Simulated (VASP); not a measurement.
Input of a VASP 6.6.1 run:

The input POSCAR:

```
WS2
1.0
    3.1282829700     -0.0000000000      0.0000000000
   -1.5641414850      2.7091725185      0.0000000000
    0.0000000000      0.0000000000     21.1250000000
  S               W
     2     1
Direct
     0.3333333300000021    0.6666666699999979    0.4260721688085700
     0.3333333300000021    0.6666666699999979    0.5739278311914300
     0.6666666699999979    0.3333333300000021    0.5000000000000000
```

File INCAR.step1:

```
SYSTEM = WS2
  ALGO = Normal
  EDIFF = 1E-8
  EDIFFG = -0.002
  ENCUT = 600
  IBRION = 2
  ISIF = 2
  ISMEAR = 0
  KPAR = 2
  LASPH = .True.
  LATTICE_CONSTRAINTS = .TRUE. .TRUE. .FALSE.
  LCHARG = .False.
  LREAL = .False.
  LWAVE = .False.
  NELM = 80
  NSW = 40
  PREC = Accurate
  SIGMA = 0.03
```

File INCAR.step2:

```
SYSTEM = WS2
  ALGO = Normal
  EDIFF = 1E-8
  ENCUT = 600
  IBRION = 6
  ISIF = 3
  ISMEAR = 0
  KPAR = 2
  LASPH = .True.
  LATTICE_CONSTRAINTS = .TRUE. .TRUE. .FALSE.
  LCHARG = .False.
  LREAL = .False.
  LWAVE = .False.
  NELM = 80
  NFREE = 2
  NSW = 1
  POTIM = 0.015
  PREC = Accurate
  SIGMA = 0.03
```

File KPOINTS:

```
k-points
0
Gamma
  12 12 1
  0 0 0
```

Potentials or basis: VASP PAW LDA potentials, release 64 (S, W_sv).

Launch:

```sh
$ cat potpaw_LDA.64/S/POTCAR potpaw_LDA.64/W_sv/POTCAR > POTCAR
$ cp INCAR.step1 INCAR
$ mpirun -np 2 vasp_std > vasp.out
$ cp CONTCAR POSCAR
$ cp INCAR.step2 INCAR
$ mpirun -np 2 vasp_std > vasp.out
```

**Question.** Estimate the Voigt bulk modulus.

**Answer.** 20 GPa.

**Question.** What does it give for the highest phonon frequency at Γ, LO-TO splitting left out?

**Answer.** 442 cm⁻¹.

Phonon frequencies in cm⁻¹ (negative: imaginary):
```tsv
q point	frequencies
(0.000, 0.000, 0.000)	0 0 0 299 299 360 360 420 442
```

The run has no spin-orbit coupling, so splittings on W are missing.

The LDA elastic-constant run behind this (3 atoms in its input) took 30 min of wall time on 2 MPI ranks of Intel Xeon Platinum 8259CL (Skylake/Cascade Lake). The host was shared with other jobs.
